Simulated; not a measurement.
# A film clamped to a substrate in SiGe

These are results of an electronic-structure code, DFT PBEsol, scalar-relativistic, plane waves, PAW, not measurements. Cutoff 420 eV, Γ-centred 10×10×10 k-points, Gaussian smearing of 0.05 eV. No spin polarisation. Energies are free energies at this smearing, counted from the undisturbed cell; pressure is positive in compression.

Reference structure (as given, not relaxed at this level; it stands at -0.1 GPa, and it needn't be the usual structure):

```xyz
2
Lattice="0.0000 2.7715 2.7715 2.7715 0.0000 2.7715 2.7715 2.7715 0.0000" Properties=species:S:1:pos:R:3 pbc="T T T"
Si    0.0000    0.0000    0.0000
Ge    4.1572    4.1572    4.1572
```

The cell (2 atoms, V0 = 42.58 Å³) is strained by p along both x and y and by q along z, fractional coordinates fixed. τp = (1/V0) ∂E/∂p = (σxx + σyy)(1 + p)(1 + q) and τq = (1/V0) ∂E/∂q = σzz(1 + p)², with tension positive.

| p | q | ΔE (meV/atom) | τp (GPa) | τq (GPa) |
| --- | --- | --- | --- | --- |
| 0.000 | 0.000 | 0.00 | 0.25 | 0.12 |
| -0.050 | 0.000 | 69.31 | -22.32 | -6.25 |
| 0.050 | 0.000 | 57.43 | 16.02 | 4.39 |
| 0.000 | -0.050 | 22.62 | -5.94 | -7.00 |
| 0.000 | 0.050 | 22.79 | 4.60 | 6.60 |

Problem. Get the second derivatives of the energy density.

Solution. Central differences give A = ∂τp/∂p = 383 GPa (C11 + C22 + 2 C12), C = ∂τq/∂q = 136 GPa (C33) and the cross term B = ∂τq/∂p = 106 GPa (C13 + C23); ∂τp/∂q = 105 GPa must equal B, and any difference shows higher-order terms. Steps this large leave an error of some per cent of A or C in all of these, which can swamp a small B. The ions are clamped. In a cubic crystal C11 = C = 136, C12 = B/2 = 53 GPa and A should be 2(C11 + C12) = 378 GPa; the bulk modulus is (C11 + 2 C12)/3 = 81 GPa.

Problem. A film of this crystal grows with z along the normal on a substrate that imposes p. How does its thickness respond, and what does the misfit cost?

Solution. Count p and q from the stress-free cell. A free surface needs τq = 0, so q = −(B/C) p = -0.78 p. The energy density left is (A − B²/C) p²/2 = M p², with the biaxial modulus M = 150 GPa; a misfit of 1 % costs 1.99 meV/atom, against 2.55 meV/atom if the thickness were held.

The gap closes along the scan, which can put kinks into the curve.

The film thins when stretched in-plane, but the response of -0.78 p falls well short of conserving volume. In this tetrahedral sp3 network, a larger change in thickness would better preserve the bond lengths but would distort the bond angles further. The directional covalent bonds resist that, so free thickness lowers the misfit cost only from 2.55 to 1.99 meV/atom.

In-plane compression costs more than equal tension, as expected from steepening short-range repulsion. The energies for strain along z seem to break this pattern, at 22.62 meV/atom in compression and 22.79 in tension. The small residual tension of the reference cell probably accounts for this, since it favours slight contraction, and the stresses along z do stiffen on compression.

Clamping the ions should not affect these moduli: in zincblende, symmetry forbids a sublattice displacement under strains along the cubic axes. Internal relaxation would matter for shear, and hence for films of other orientations such as (111), whose biaxial modulus can't be obtained from these data.

Time and hardware: 9 of the runs behind this (PBEsol single point; inputs of 2 atoms) took 2.3 to 5.8 s of wall time each (median 4.3 s), on one thread (processor not recorded). The program was a development build.
